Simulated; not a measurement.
CaPb3 under changes of volume

One of the cells (29.250 Å³/atom); the others are scaled copies at fixed shape and fractional positions:

```xyz
4
Lattice="4.8910 0.0000 0.0000 0.0000 4.8910 0.0000 0.0000 0.0000 4.8910" Properties=species:S:1:pos:R:3 pbc="T T T"
Pb    2.4455    2.4455    0.0000
Pb    2.4455    0.0000    2.4455
Pb    0.0000    2.4455    2.4455
Ca    0.0000    0.0000    0.0000
```

```yaml
Program: an electronic-structure code
Functional: PBEsol
Potentials_or_basis: all-electron LAPW, scalar-relativistic
Cutoff: 159 eV (chosen from the basis error)
Basis_error_allowed: 0.001 eV/atom
k_mesh: 6 × 6 × 6
Occupations: fermi-dirac, width 0.05 eV
Spin: no spin polarisation
```

```tsv
volume (Å³/atom)	energy over the lowest point (meV/atom)	pressure (GPa)
27.495	7.47	2.1
28.080	1.83	1.0
28.665	0.00	0.1
29.250	1.51	-0.8
29.835	5.97	-1.6
30.420	?	?
31.006	22.41	-2.8
```

**Question.** What does the run at 30.420 Å³/atom give?

**Answer.** Energy over the lowest point 13.04 meV/atom; pressure -2.2 GPa.

Worked out: A Birch-Murnaghan fit of order 3 (a polynomial in V^(-2/3)) to the other rows has its minimum at 28.68 Å³/atom with B0 = V·E''(V) = 45 GPa and B' = 5.2. It gives 13.04 meV/atom at 30.420 Å³/atom, against the run's 13.04, and -dE/dV = -2.3 GPa, against -2.2.

Energies are extrapolated to zero smearing.

Timing: 7 timed runs behind this (PBEsol single point; inputs of 4 atoms) took 13 to 14 s of wall time each (median 13 s), on 2 threads of Arm Neoverse V2. Launch command: `dft run input.yaml --threads 2 --pin off --max-ram 8192MiB --backend cpu --events-out ev --progress --plain --runs-dir out`. The hosts were shared, and the program was a development build.
